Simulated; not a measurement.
# LiO (Pm-3m): notebook, part 2 of 2

The steps go on from the part before.

### Step 4. Single point, HSE06 form with a typed share of exact exchange

input.yaml reads:

```yaml
crystal:
  lattice:
    - [2.538121, 0.0, 0.0]
    - [0.0, 2.538121, 0.0]
    - [0.0, 0.0, 2.538121]
  atoms:
    - { symbol: O, position: [0.0, 0.0, 0.0] }
    - { symbol: Li, position: [0.5, 0.5, 0.5] }
hamiltonian:
  xc: { exchange: pbe, correlation: pbe, exx: { coeff: 0.15, omega: 0.2 } }
  pseudopotentials: { kind: paw }
kpoints:
  mp_grid: { grid: [5, 5, 5] }
scf:
  occupations: { method: fermi_dirac, width: 0.05 }
output:
  forces: true
  stress: true
  eigenvalues: true
  write_density: true
  write_potential: true
  elf: true
  volumetric_format: npy
```

Potentials or basis: built-in PAW.

On the command line:

```sh
dft run input.yaml --threads 2 --pin off --max-ram 5632MiB --backend cpu --events-out ev --progress --plain --runs-dir out
```

Output:

```text
Warning: output.stress: scf.convergence.dr2_threshold = 1e-7 eV (the SCF's general default) is looser than the 2e-10 eV advised for a printed stress (1e-10 eV for each atom of the cell: 2). What an SCF threshold leaves in a stress goes as its square root, and in the free energy as the threshold itself, and one threshold admits the most on a small cell: of the crystals measured, under no hybrid functional and no lock of the moments, on runs that ended without the residual-converged pass, on stresses that held no estimate of that error, the worst erred by over 100 MPa in a component at 1e-7 eV an atom and by under 5 at 1e-10. Set scf.convergence.dr2_threshold to 2e-10 eV or tighter. The threshold is an SCF's pass mark: one that does not reach it within its budget of iterations ends unconverged, or closes short of it on a stop that the run arms, and scf.convergence.dr2_threshold's page says what that costs each kind of run
Warning: output.stress: scf.exx.energy_threshold = 1e-6 eV is looser than the 2e-8 eV advised for a stress under a hybrid functional (1e-8 eV for each atom of the cell: 2). Every SCF of the exchange loop can meet its threshold on dr2 while the loop round them stops early: no threshold on dr2 bounds what that leaves in the stress. Set scf.exx.energy_threshold to 2e-8 eV or tighter. The threshold is the loop's pass mark: a loop that does not reach it within its budget of cycles ends unconverged, and scf.exx.energy_threshold's page has the law
Warning: RAYON_NUM_THREADS=2 ignored (pool sized by the plan → 2); use --threads N
Engine: dft, x86_64-unknown-linux-gnu
Pseudopotentials: kind: paw
Pseudopotential: O, paw, valence charge 6, recommended cutoff 420 eV (normal), O.paw
Pseudopotential: Li, paw, valence charge 3, recommended cutoff 420 eV (normal), Li.paw
Functional definition: unnamed
  parameter a_1 = 0.15
  parameter omega_1 = 0.2/angstrom
  exchange = pbe_x + (-a_1)*pbe_x_sr(omega_1) + a_1*exact_x_sr(omega_1)
  correlation = pbe_c
Crystal: 2 atoms, lattice volume = 16.351 Å³
Basis set: ecut = 420 eV, 305 PW (Γ), exchange–correlation on 36×36×36 points (8 copies of the dense FFT grid, shifted against one another)
Bands: 9, of which v1, the nominal top of the filled ones, is band 5 counted from 1 (4 counted from 0)
Symmetry: 48 space group operations
Space group: Pm-3m (ITA 221), of the structure as read, at distance tolerance 2.5e-5 Å
k-points: 10 of 125
[... 44 lines left out ...]
Frozen-core exchange: fock
Harris-Foulkes:  -771.050104 eV  (|F-HF|=6.47e-9)
Internal energy: -771.043232 eV  (E = F + TS)
E sigma→0 (E₀):  -771.046668 eV
Entropy (-TS):   -0.006873 eV (-3.436 meV/atom)
Fermi energy:    3.109717 eV
--- Per-component energies (eV) ---
  E_band       = -109.144520
  E_kinetic    = 193.771513
  E_local      = -395.932645  (includes V_loc(G=0)·N_el)
  E_nonlocal   = 14.501906
  E_hartree    = 121.945120
  E_xc         = -74.133697
  E_vxc        = -94.203860  (∫ρ·V_xc dr)
  E_exx        = -17.684906  (= α·E_x^exact, valence–valence)
  E_paw        = -169.420842  (= ΣΔE_a)
  E_vpaw       = -35.802543  (= ΣTr[D̂ρ^β])
  E_aug_tail   = 0.002273  (compensation charges beyond the density's cutoff)
  E_ewald      = -444.075927
  E_core_change = -0.016027  (= ΣΔE_core)
  E_smearing   = -0.006873  (= −TS)
  E_closure    = -0.000000  (closes the sum)
  Σ components = -771.050104   (vs F -771.050104, Δ=1.14e-13)
--- Forces (eV/Å), atoms counted from 1 ---
  atom   1  O     -0.00000000     0.00000000     0.00000000
  atom   2  Li     0.00000000    -0.00000000     0.00000000
  max |Σ_I F_I| component: 3.02e-30 eV/Å
--- Stress (GPa, compression-positive) ---
       -8.393186       0.000000       0.000000
        0.000000      -8.393186       0.000000
        0.000000       0.000000      -8.393186
  P = ⅓ Tr σ = -8.3932 GPa (-83.932 kbar)
--- Band table (eV; the first three rows and the last of 10) ---
  k-point 0: bands = ["-41.9859", "-15.8193", "2.8026", "2.8026", "2.8026", "12.5360", "21.0687", "21.0687", "24.8959"]
  k-point 1: bands = ["-41.9673", "-15.5436", "1.0451", "3.0529", "3.0529", "13.1926", "19.5656", "22.0025", "24.3941"]
  k-point 2: bands = ["-41.9372", "-15.0406", "-1.2375", "3.4706", "3.4706", "13.4514", "18.8876", "23.4393", "23.4393"]
  k-point 9: bands = ["-41.8581", "-13.3448", "0.2480", "0.4960", "0.4960", "14.4999", "14.4999", "14.7460", "27.6712"]
```

Run time: 7 s. Hardware: 2 threads of Intel Xeon Platinum 8259CL at 2.50GHz (Skylake/Cascade Lake), shared host; peak memory 0.52 GiB.

What came out:

```yaml
Free_energy: -771.0501 eV
Pressure: -8.4 GPa
Band_gap_on_the_k_mesh: none (metal or under the smearing width)
```

Levels at points of the mesh, in eV from the Fermi level:
```tsv
k point	band 2	band 3	band 4	band 5	band 6	band 7	band 8	band 9
(0.00, 0.00, 0.00)	-18.93	-0.31	-0.31	-0.31	9.43	17.96	17.96	21.79
```

Caveat: the k mesh is coarse (spacing up to 0.50 Å⁻¹), so the values aren't converged, least of all with exact exchange; the pressure holds a Pulay correction of +0.6 GPa for the finite cutoff; an odd number of electrons without spin polarisation forces a metal; a magnetic or distorted state may lie lower; the PAW data sets come from PBE, with cores solved anew for the run's functional, which leaves a small shift of forces and pressure; the thresholds are loose for stress.

### Step 5. Single point, HSE06 form with a typed share of exact exchange

input.yaml, as its differences from that of step 4:

```diff
@@ -9,3 +9,3 @@
 hamiltonian:
-  xc: { exchange: pbe, correlation: pbe, exx: { coeff: 0.15, omega: 0.2 } }
+  xc: { exchange: pbe, correlation: pbe, exx: { coeff: 0.2, omega: 0.2 } }
   pseudopotentials: { kind: paw }
@@ -19,5 +19 @@
   eigenvalues: true
-  write_density: true
-  write_potential: true
-  elf: true
-  volumetric_format: npy
```

On the command line:

```sh
dft run input.yaml --threads 2 --pin off --max-ram 5632MiB --backend cpu --events-out ev --progress --plain --runs-dir out
```

It took 6.7 s on 2 threads of Intel Xeon Platinum 8259CL at 2.50GHz (Skylake/Cascade Lake), shared host; peak memory 0.51 GiB.

It converged, with:

```
Free energy            : -770.8503 eV
Pressure               : -9.3 GPa
Band gap on the k mesh : none (metal or under the smearing width)
```

Levels at points of the mesh, in eV from the Fermi level:
| k point | band 2 | band 3 | band 4 | band 5 | band 6 | band 7 | band 8 | band 9 |
| --- | --- | --- | --- | --- | --- | --- | --- | --- |
| (0.00, 0.00, 0.00) | -19.36 | -0.33 | -0.33 | -0.33 | 9.70 | 18.24 | 18.24 | 22.17 |

Caveat: the k mesh is coarse (spacing up to 0.50 Å⁻¹), so the values aren't converged, least of all with exact exchange; the pressure holds a Pulay correction of +0.6 GPa for the finite cutoff; an odd number of electrons without spin polarisation forces a metal; a magnetic or distorted state may lie lower; the PAW data sets come from PBE, with cores solved anew for the run's functional, which leaves a small shift of forces and pressure; the thresholds are loose for stress.

### Step 6. Single point, HSE06 form with a typed share of exact exchange

input.yaml, as its differences from that of step 5:

```diff
@@ -9,3 +9,3 @@
 hamiltonian:
-  xc: { exchange: pbe, correlation: pbe, exx: { coeff: 0.2, omega: 0.2 } }
+  xc: { exchange: pbe, correlation: pbe, exx: { coeff: 0.25, omega: 0.2 } }
   pseudopotentials: { kind: paw }
```

Potentials or basis: built-in PAW.

On the command line:

```sh
dft run input.yaml --threads 2 --pin off --max-ram 5632MiB --backend cpu --events-out ev --progress --plain --runs-dir out
```

Output:

```text
Warning: output.stress: scf.convergence.dr2_threshold = 1e-7 eV (the SCF's general default) is looser than the 2e-10 eV advised for a printed stress (1e-10 eV for each atom of the cell: 2). What an SCF threshold leaves in a stress goes as its square root, and in the free energy as the threshold itself, and one threshold admits the most on a small cell: of the crystals measured, under no hybrid functional and no lock of the moments, on runs that ended without the residual-converged pass, on stresses that held no estimate of that error, the worst erred by over 100 MPa in a component at 1e-7 eV an atom and by under 5 at 1e-10. Set scf.convergence.dr2_threshold to 2e-10 eV or tighter. The threshold is an SCF's pass mark: one that does not reach it within its budget of iterations ends unconverged, or closes short of it on a stop that the run arms, and scf.convergence.dr2_threshold's page says what that costs each kind of run
Warning: output.stress: scf.exx.energy_threshold = 1e-6 eV is looser than the 2e-8 eV advised for a stress under a hybrid functional (1e-8 eV for each atom of the cell: 2). Every SCF of the exchange loop can meet its threshold on dr2 while the loop round them stops early: no threshold on dr2 bounds what that leaves in the stress. Set scf.exx.energy_threshold to 2e-8 eV or tighter. The threshold is the loop's pass mark: a loop that does not reach it within its budget of cycles ends unconverged, and scf.exx.energy_threshold's page has the law
Warning: RAYON_NUM_THREADS=2 ignored (pool sized by the plan → 2); use --threads N
Engine: dft, x86_64-unknown-linux-gnu
Pseudopotentials: kind: paw
Pseudopotential: O, paw, valence charge 6, recommended cutoff 420 eV (normal), O.paw
Pseudopotential: Li, paw, valence charge 3, recommended cutoff 420 eV (normal), Li.paw
[... 81 lines left out ...]
  atom   1  O     -0.00000000     0.00000000    -0.00000000
  atom   2  Li     0.00000000    -0.00000000     0.00000000
  max |Σ_I F_I| component: 4.60e-31 eV/Å
--- Stress (GPa, compression-positive) ---
      -10.168422       0.000000       0.000000
        0.000000     -10.168422       0.000000
        0.000000       0.000000     -10.168422
  P = ⅓ Tr σ = -10.1684 GPa (-101.684 kbar)
--- Band table (eV; the first three rows and the last of 10) ---
  k-point 0: bands = ["-43.4751", "-17.0000", "2.4361", "2.4361", "2.4361", "12.7555", "21.3041", "21.3041", "25.3368"]
  k-point 1: bands = ["-43.4564", "-16.7153", "0.5652", "2.7287", "2.7287", "13.4326", "19.9106", "22.2487", "24.8074"]
  k-point 2: bands = ["-43.4261", "-16.1965", "-1.8431", "3.2091", "3.2091", "13.6915", "19.2906", "23.8043", "23.8043"]
  k-point 9: bands = ["-43.3468", "-14.4496", "-0.2968", "-0.0470", "-0.0470", "14.7419", "14.7419", "15.0040", "28.1025"]
```

Wall time 6.7 s (2 threads of Intel Xeon Platinum 8259CL at 2.50GHz (Skylake/Cascade Lake), shared host); peak memory 0.51 GiB.

Results:

- Free energy: -770.6522 eV
- Pressure: -10.2 GPa
- Band gap on the k mesh: none (metal or under the smearing width)

Caveat: the k mesh is coarse (spacing up to 0.50 Å⁻¹), so the values aren't converged, least of all with exact exchange; the pressure holds a Pulay correction of +0.6 GPa for the finite cutoff; an odd number of electrons without spin polarisation forces a metal; a magnetic or distorted state may lie lower; the PAW data sets come from PBE, with cores solved anew for the run's functional, which leaves a small shift of forces and pressure; the thresholds are loose for stress.

### Step 7. Overview

| share of exact exchange | gap on the mesh (eV) | pressure (GPa) |
| --- | --- | --- |
| 0.05 | none | -6.6 |
| 0.1 | none | -7.5 |
| 0.15 | none | -8.4 |
| 0.2 | none | -9.3 |
| 0.25 | none | -10.2 |

Alike in all rows: task single point; level HSE06 form with a typed share of exact exchange; potentials or basis built-in PAW; no spin polarisation; cell as given; k mesh 5 × 5 × 5; cutoff (eV) 420; smearing fermi-dirac 0.05 eV; the mesh is coarse, so values aren't converged.

Caveats: all runs use coarse meshes; an odd number of electrons without spin polarisation forces a metal; a magnetic or distorted state may lie lower; the PAW data sets come from PBE, with cores solved anew for the run's functional, which leaves a small shift of forces and pressure; the thresholds are loose for stress.

Absolute energies hang on the potentials; compare differences alone.
